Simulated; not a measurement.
KMgF3: the effect of functional

KMgF3:

```
K Mg F
1.0
     3.98590    0.00000    0.00000
     0.00000    3.98590    0.00000
     0.00000    0.00000    3.98590
K Mg F
1 1 3
Direct
  0.50000 0.50000 0.50000
  0.00000 0.00000 0.00000
  0.00000 0.00000 0.50000
  0.00000 0.50000 0.00000
  0.50000 0.00000 0.00000
```

Alike in all runs:

* Program: an electronic-structure code
* Task: band structure
* Potentials or basis: all-electron LAPW, scalar-relativistic
* Basis error allowed: 0.002 eV/atom
* k mesh: 7 × 7 × 7
* Occupations: fermi-dirac, width 0.05 eV
* Spin: no spin polarisation

```tsv
functional	cutoff	gap on the mesh (eV)	pressure (GPa)
PBEsol	333 eV (chosen from the basis error)	7.17	0.3
LDA	333 eV (chosen from the basis error)	?	?
r2SCAN	334 eV (chosen from the basis error)	8.30	-0.4
PBE	334 eV (chosen from the basis error)	7.36	3.8
```

**Question.** What does the run with functional LDA give?

**Answer.** gap on the mesh 7.00 eV; pressure -4.4 GPa.

A k mesh can miss the band edges.

Timing: 4 timed runs behind this (inputs of 5 atoms) needed 8.1 to 16 s of wall time each, on 4 threads of Intel Xeon Platinum 8259CL (Skylake/Cascade Lake). The hosts were shared, and the program was a development build.
